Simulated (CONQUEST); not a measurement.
Crystal: Nb3In.

```
CELL_PARAMETERS angstrom
5.30300 0.00000 0.00000
0.00000 5.30300 0.00000
0.00000 0.00000 5.30300
ATOMIC_POSITIONS crystal
In 0.50000 0.50000 0.50000
In 0.00000 0.00000 0.00000
Nb 0.25000 0.50000 0.00000
Nb 0.75000 0.50000 0.00000
Nb 0.00000 0.25000 0.50000
Nb 0.50000 0.00000 0.25000
Nb 0.00000 0.75000 0.50000
Nb 0.50000 0.00000 0.75000
```

* Program: CONQUEST 1.3
* Task: single point
* Functional: PBE
* Potentials or basis: PseudoDojo NC PBE, DZP, grid cutoff 120 Ha
* k mesh: 5 × 5 × 5
* Occupations: fermi-dirac, width 0.05 eV
* Spin: no spin polarisation

On this cell: pressure 3.9 GPa; largest force zero by symmetry; band gap on the k mesh none (metal or under the smearing width).

The same run follows on a disturbed copy (atoms moved at random, drawn with an rms of 0.05 Å):

```
In Nb
1.0
     5.30300    0.00000    0.00000
     0.00000    5.30300    0.00000
     0.00000    0.00000    5.30300
In Nb
2 6
Direct
  0.49796 0.49842 0.50085
  0.00545 0.99973 0.00881
  0.25175 0.49625 0.00681
  0.76231 0.50455 0.00665
  0.99452 0.23846 0.49103
  0.49793 0.99072 0.25922
  0.99867 0.75725 0.49539
  0.50060 0.99414 0.74834
```

What does the disturbed cell give?

The energy (extrapolated to zero smearing) moves by +14.9 meV/atom; pressure 4.2 GPa; largest force 0.946 eV/Å; band gap on the k mesh none (metal or under the smearing width).

Forces in eV/Å, atoms in the order of the input:
```
In   0.009 -0.280  0.265
In  -0.271 -0.008 -0.809
Nb   0.266 -0.034 -0.182
Nb  -0.645 -0.056 -0.127
Nb   0.094  0.791  0.504
Nb   0.197  0.206 -0.498
Nb   0.151 -0.798  0.485
Nb   0.193  0.176  0.362
```

Stress tensor (GPa, compression positive):
```
2.47 0.12 0.18
0.12 5.48 0.08
0.18 0.08 4.59
```

Caveats: the basis of atomic orbitals isn't converged, which shifts pressures, moduli and gaps.

Of two timed runs behind this (PBE single point), the shorter took 3 min of wall time and the longer 5.3 min, on one thread of Intel Xeon 6975P-C (Granite Rapids). Launch command: `OMP_NUM_THREADS=1 Conquest`. The hosts were shared, so the times are rough.
